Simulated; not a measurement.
input.yaml for Li₂MnO₂

```yaml
crystal:
  lattice:
    - [3.1949994955, 0.0, 0.0]
    - [-1.5974997478, 2.7669507282, 0.0]
    - [0.0, 0.0, 5.303]
  atoms:
    - { symbol: Li, position: [0.9386666667, 0.6083333333, 0.897] }
    - { symbol: Li, position: [0.6053333333, 0.9416666667, 1.115] }
    - { symbol: Mn, position: [0.272, 0.275, 0.506], spin: 4.62 }
    - { symbol: O, position: [0.6053333333, 0.9416666667, 0.755], spin: 0.15 }
    - { symbol: O, position: [0.9386666667, 0.6083333333, 1.257], spin: 0.15 }
basis:
  ecutwfc: 420
kpoints:
  mp_grid: { grid: [4, 4, 1] }
hamiltonian:
  xc: lda
scf:
  occupations: { method: gaussian, width: 0.1 }
  lower_state_search: "off"
output:
  forces: true
  stress: true
  eigenvalues: true
  populations: true
magnetization:
  spin_polarized: true
```

Command:

```bash
dft run input.yaml --threads 1 --pin off --max-ram 1331MiB --backend cpu --events-out ev --progress --plain --runs-dir out
```

From the log (HF is the Harris–Foulkes energy, dr2 the density residual in eV):

```text
Pseudopotential: Li, paw, valence charge 3, recommended cutoff 420 eV (normal)
Pseudopotential: Mn, paw, valence charge 15, recommended cutoff 420 eV (normal)
Pseudopotential: O, paw, valence charge 6, recommended cutoff 420 eV (normal)
Crystal: 5 atoms, lattice volume = 46.881 Å³
Basis set: ecut = 420 eV, 917 PW (Γ)
Bands: 24, of which v1, the nominal top of the filled ones, is band 17 counted from 1 (16 counted from 0)
Symmetry: 12 space group operations
Space group: P-3m1 (ITA 164), of the structure as read, at distance tolerance 3.6e-5 Å
k-points: 4 of 16
PAW frozen core: Mn, regenerated for the run's functional, and the local potential with it (the file was generated under x = pbe(κ = 0.804, μ = 0.2195), c = pbe(β = 0.0667))
PAW frozen core: O, regenerated for the run's functional, and the local potential with it (the file was generated under x = pbe(κ = 0.804, μ = 0.2195), c = pbe(β = 0.0667))
Initial density: superposition of atomic densities
Starting moments: Σ|m| = 4.92 μB on 3 of 5 sites
SCF iter   1: HF=-5362.793892 eV  Δρ=3.07e-1 (↑1.17e-1 ↓3.07e-1) dr2=8.33e1  dr2_m=5.13e0  M=2.730 μB ∫|m|=2.735 μB
spin=Collinear: Kerker preconditioning applied to the charge; magnetization (m = ρ↑ − ρ↓) channel mixes plain (no charge-response kernel on spin).
SCF iter   2: HF=-5357.987501 eV  Δρ=7.21e-2 (↑4.72e-2 ↓7.21e-2) dr2=3.44e0  dr2_m=6.74e-1  M=4.998 μB ∫|m|=4.998 μB
spin=Collinear: Resta preconditioning applied to the charge; magnetization (m = ρ↑ − ρ↓) channel mixes plain (no charge-response kernel on spin).
SCF iter   3: HF=-5357.510913 eV  Δρ=4.28e-2 (↑3.03e-2 ↓4.28e-2) dr2=8.43e-1  dr2_m=4.00e-1  M=5.000 μB ∫|m|=5.000 μB
SCF iter   4: HF=-5357.526321 eV  Δρ=2.75e-2 (↑2.75e-2 ↓2.30e-2) dr2=1.32e-1  dr2_m=2.34e-1  M=5.000 μB ∫|m|=5.000 μB
   ...
SCF iter  11: HF=-5357.613959 eV  Δρ=2.67e-5 (↑2.64e-5 ↓2.67e-5) dr2=1.44e-6  dr2_m=1.41e-8  M=5.000 μB ∫|m|=5.000 μB
SCF iter  12: HF=-5357.613959 eV  Δρ=2.80e-5 (↑2.80e-5 ↓1.12e-5) dr2=4.06e-7  dr2_m=4.12e-8  M=5.000 μB ∫|m|=5.000 μB
SCF iter  13: F=-5357.613959 eV  HF=-5357.613959 eV  Δρ=1.86e-6 (↑1.86e-6 ↓1.21e-6) dr2=3.96e-9  dr2_m=2.31e-10  M=5.000 μB ∫|m|=5.000 μB
SCF 1 converged in 13 iterations: F = -5357.613959 eV  dr2 = 3.96e-9
SCF converged after 13 iterations
Magnetization: 5.0000 μB (19.0000 up, 14.0000 down)
Absolute magnetization: 5.0000 μB (∫|ρ↑−ρ↓|, with the PAW one-centre terms)
Per-site moments (μB) at R_I (Å): [(0.0053, 0.7874), (0.0053, 0.7874), (4.1674, 0.9357), (0.1477, 0.7874), (0.1477, 0.7874)]
Free energy (F): -5357.613959 eV
E sigma→0 (E₀):  -5357.613959 eV
Fermi energy:    8.747866 eV
--- Forces (eV/Å), atoms counted from 1 ---
  atom   1  Li    -0.00000000     0.00000000    -0.96498546
  atom   2  Li     0.00000000    -0.00000000     0.96498546
  atom   3  Mn     0.00000000    -0.00000000     0.00000000
  atom   4  O     -0.00000000     0.00000000    -0.07078028
  atom   5  O      0.00000000     0.00000000     0.07078028
--- Stress (GPa, compression-positive) ---
       -7.401684      -0.000000      -0.000000
       -0.000000      -7.401684      -0.000000
       -0.000000      -0.000000     -14.056318
  P = ⅓ Tr σ = -9.6199 GPa (-96.199 kbar)
```

These settings were drawn at random to show what each does; none of the numbers is a converged property of the crystal.

Wall-clock times with 5 atoms in the input: LDA single point, 1.9 s; PBE single point, 9.9 s. They ran on one thread (processor not recorded). Each time covers all that its run computed. The program was a development build.
